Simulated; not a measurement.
Relaxation of OsO2

Computed with an electronic-structure code, DFT PBE, scalar-relativistic, plane waves, PAW. Run with 420 eV cutoff, 8×8×12 k-mesh, Gaussian smearing of 0.10 eV, no spin polarisation.

What was changed: biaxial strain in the a-b plane, c and atoms relaxed: -4.0 %.

Spin–orbit coupling is left out, which can shift energies with elements as heavy as these.

Command:

```bash
dft run input.yaml --threads 1 --pin off --max-ram 2560MiB --backend cpu --events-out ev --progress --plain --runs-dir out
```

Input:

```yaml
crystal:
  lattice:
    - [4.3284670099, 0.0, 0.0]
    - [0.0, 4.3284670099, 0.0]
    - [0.0, 0.0, 3.2824975165]
  atoms:
    - { symbol: Os, position: [0.0, 0.0, 0.0] }
    - { symbol: Os, position: [0.5, 0.5, 0.5] }
    - { symbol: O, position: [0.3102176137, 0.3102176137, 0.0] }
    - { symbol: O, position: [0.1897823863, 0.8102176137, 0.5] }
    - { symbol: O, position: [0.8102176137, 0.1897823863, 0.5] }
    - { symbol: O, position: [0.6897823863, 0.6897823863, 0.0] }
basis:
  ecutwfc: 420
kpoints:
  mp_grid: { grid: [8, 8, 12] }
hamiltonian:
  xc: pbe
scf:
  occupations: { method: gaussian, width: 0.1 }
output:
  forces: true
  stress: true
  eigenvalues: true
relax:
  adjacent_minimum: "off"
  f_tol: 0.008
  max_steps: 40
  cell: { stress_tol: 0.015, fix: [a, b, gamma] }
```

F is the free energy. Steps run on the plane waves of an earlier cell, but the last one, and at times one on the way, on a freshly chosen basis, so a repeated geometry can differ a little in energy. The held parts of the cell keep their stress, so P needn't end at zero.

Steps:

```csv
step,F − F(1) (eV),largest force component (eV/Å),V (Å³/atom),P (GPa)
1,0.0000,0.328,10.250,15.46
2,-0.0099,0.074,10.280,13.88
3,-0.0116,0.000,10.261,14.57
4,-0.0116,0.000,10.261,14.56
5,-0.0119,0.000,10.261,14.56
```

Relaxed structure:

```
CELL_PARAMETERS angstrom
4.32847 0.00000 0.00000
0.00000 4.32847 0.00000
0.00000 0.00000 3.28617
ATOMIC_POSITIONS crystal
Os 0.00000 0.00000 0.00000
Os 0.50000 0.50000 0.50000
O 0.31233 0.31233 0.00000
O 0.18767 0.81233 0.50000
O 0.81233 0.18767 0.50000
O 0.68767 0.68767 0.00000
```

Symmetry: P4_2/mnm, No. 136, tetragonal system. Conventional cell: a = 4.328 Å, b = 4.328 Å, c = 3.286 Å, α = 90.00°, β = 90.00°, γ = 90.00°. Around Os (site symmetry mmm) lie 6 O at 1.91 to 2.00 Å. O (site symmetry m2m) is surrounded by 3 Os at 1.91 to 2.00 Å.

The run converged. Time: 44 s on 1 thread of Arm Neoverse V2 (shared host), peak memory 0.44 GiB.